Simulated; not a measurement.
ZnCdSe2 (P-4m2) from a database structure: a single-point calculation in a PAW code (HSE06). The cell was relaxed with r2SCAN and then strained (isotropic -0.72 % on every length), with the atoms relaxed again with r2SCAN; k points keep the names of the unstrained zone.

Input (YAML):
```yaml
crystal:
  lattice:
    - [4.1199645687, 0.0, 0.0]
    - [0.0, 4.1199645687, 0.0]
    - [0.0, 0.0, 5.9140284172]
  atoms:
    - { symbol: Zn, position: [0.5, 0.5, 0.5] }
    - { symbol: Cd, position: [0.0, 0.0, 0.0] }
    - { symbol: Se, position: [0.0, 0.5, 0.7259260759] }
    - { symbol: Se, position: [0.5, 0.0, 0.2740739241] }
kpoints:
  mp_grid: { grid: [4, 4, 4] }
  band_path:
    path:
      - [0.0, 0.0, 0.0]
      - [0.0, 0.5, 0.0]
      - [0.5, 0.5, 0.0]
      - [0.0, 0.0, 0.5]
      - [0.0, 0.5, 0.5]
      - [0.5, 0.5, 0.5]
    npoints: 1
hamiltonian:
  xc: hse06
scf:
  occupations: { method: fixed }
  n_extra_bands: 5
output:
  forces: true
  stress: true
  eigenvalues: true
  write_density: true
  write_potential: true
  elf: true
  volumetric_format: npy
```

Run as `dft run input.yaml --threads 4 --pin off --max-ram 4608MiB --backend cpu --events-out ev --progress --plain --runs-dir out`.

**Question.** It ran on 4 threads of Intel(R) Xeon(R) Processor @ 2.50GHz (Skylake/Cascade Lake) (shared host). About how long did it take, and what peak of host memory did it reach?

**Answer.** About 3.6 min, with a peak of 2.3 GiB.

Abridged output:
```
scf.n_extra_bands = 5 over 32 filled bands (N_el = 64.0): the run solves 37 bands
Pseudopotential: Zn, paw, valence charge 12, recommended cutoff 420 eV (normal)
Pseudopotential: Cd, paw, valence charge 20, recommended cutoff 420 eV (normal)
Pseudopotential: Se, paw, valence charge 16, recommended cutoff 420 eV (normal)
Functional definition: HSE06
Crystal: 4 atoms, lattice volume = 100.385 Å³
Basis set: ecut = 420 eV, 1939 PW (Γ)
Symmetry: 8 space group operations
Space group: P-4m2 (ITA 115)
k-points: 18 of 64 (time reversal used)
[warm-up without exact exchange]
SCF 1 stopped early in 3 iterations: F = -22514.188563 eV  dr2 = 2.26e-5
[exact exchange on]
Exchange kernel: α = 0.2500, screened, ω = 0.2079 Å⁻¹, Wigner–Seitz truncation, v(0) = 1040.4034 eV·Å³, q-mesh 4×4×4
preconditioner: auto → none  [insulator: Δε(μ)=1.827 eV  ℏωp=22.2 eV]
SCF 2 stopped early in 7 iterations: F = -22521.214518 eV  dr2 = 2.47e-6
hybrid outer 1: dexx = +2.285e-2 eV, tail = 1.53e-4 eV
SCF 3 converged in 6 iterations: F = -22521.214406 eV  dr2 = 2.82e-10
hybrid outer 2: dexx = +1.773e-6 eV, tail = 7.11e-8 eV, Δε = 4.08e-3 eV, ΔF = 6.18e-3 eV/Å
SCF 4 converged in 2 iterations: F = -22521.214407 eV  dr2 = 3.56e-10
hybrid outer 3: dexx = +7.769e-10 eV, tail = 9.44e-10 eV, Δε = 1.60e-4 eV, ΔF = 5.12e-5 eV/Å
Free energy (F): -22521.214407 eV
Fermi energy:    6.795313 eV
--- Forces (eV/Å), atoms counted from 1 ---
  atom   1  Zn      0.00000      0.00000      0.00000
  atom   2  Cd      0.00000      0.00000      0.00000
  atom   3  Se      0.00000      0.00000      0.09486
  atom   4  Se      0.00000      0.00000    -0.09486
--- Stress (GPa, compression-positive) ---
        2.153438       0.000000       0.000000
        0.000000       2.153438       0.000000
        0.000000       0.000000       1.842265
  P = ⅓ Tr σ = 2.0497 GPa (20.497 kbar)
--- Band table (eV; the first three rows and the last of 18) ---
  k-point 0: bands = […, 1.9316, 4.5475, 4.5475, 6.6319, 6.7953, 6.7953, 8.6733, 10.7733, 11.3981, 13.7633, …]
  k-point 1: bands = […, 2.5127, 4.7884, 4.7884, 5.4584, 6.4123, 6.4123, 9.9468, 11.0139, 11.5714, 13.0589, …]
  k-point 2: bands = […, 3.8053, 3.8839, 5.2211, 5.2211, 5.8502, 5.8502, 11.2355, 11.4315, 11.8660, 12.0203, …]
  k-point 17: bands = […, 1.6330, 2.7419, 3.8845, 4.1334, 4.1856, 4.1856, 12.9889, 12.9889, 13.1043, 13.5185, …]
```

The rows of the band table are 0: (0, 0, 0) = Γ, 1: (0, 0, 1/4), 2: (0, 0, -1/2) = Z, 17: (-1/2, -1/2, -1/2) = A.

Levels at the listed points, from bands.tsv (eV from the Fermi energy, bands near the gap, counted from 0):
```tsv
# k_distance	band_27	band_28	band_29	band_30	band_31	band_32	band_33	band_34	band_35
# fermi_ev = 6.795313
# [0, 0, 0] at k_distance = 0.000000
# [0, 0.5, 0] at k_distance = 0.762529
# [0.5, 0.5, 0] at k_distance = 1.525058
# [0, 0, 0.5] at k_distance = 2.727175
# [0, 0.5, 0.5] at k_distance = 3.489704
# [0.5, 0.5, 0.5] at k_distance = 4.252233
# levels_relative_to = fermi_ev
0.000	-2.248	-2.248	-0.163	0.000	0.000	1.878	3.978	4.603	6.968
0.763	-3.936	-2.731	-2.323	-1.196	-0.688	4.750	5.361	6.735	6.740
1.525	-4.420	-2.351	-2.196	-2.196	-2.074	3.822	3.822	4.271	4.869
2.727	-2.911	-1.574	-1.574	-0.945	-0.945	4.440	4.636	5.071	5.225
3.490	-5.043	-1.185	-0.939	-0.897	-0.631	3.355	3.510	7.002	7.484
4.252	-4.053	-2.911	-2.662	-2.610	-2.610	6.194	6.194	6.309	6.723
```
In order the rows are Γ, X, M, Z, R, A.

Planar averages along the third cell vector, from rho_z.tsv and v_z.tsv (valence density with its augmentation; electrostatic potential energy of an electron, of which only differences have a meaning):
```tsv
z (Å)	ρ (e/Å³)	v_es (eV)
0.00	1.246	5.10
0.30	0.900	5.58
0.44	0.617	6.03
0.74	0.278	6.65
1.03	0.287	6.66
1.18	0.424	6.71
1.48	1.027	6.79
1.77	1.010	6.68
2.07	0.425	6.23
2.22	0.305	5.76
2.51	0.346	5.42
2.81	0.842	5.04
2.96	1.003	4.94
3.25	0.542	5.28
3.55	0.281	5.47
3.70	0.305	5.76
3.99	0.679	6.54
4.29	1.182	6.77
4.58	0.694	6.76
4.73	0.424	6.71
5.03	0.245	6.64
5.32	0.397	6.46
5.47	0.617	6.03
5.77	1.147	5.23
```

The HSE06 gap is direct at Γ: 1.88 eV. The gap is the least over the mesh and the extra points. With the atoms held, the mean pressure is +2.0 GPa (compression positive). (The program warns that its thresholds are loose for a hybrid's stress.) The largest force is 0.09 eV/Å.

Spin-unpolarised throughout; all numbers are computed.

The runs are scalar-relativistic, without spin-orbit coupling.

The meshes of the hybrids are coarse, so their gaps aren't converged to the digits shown.
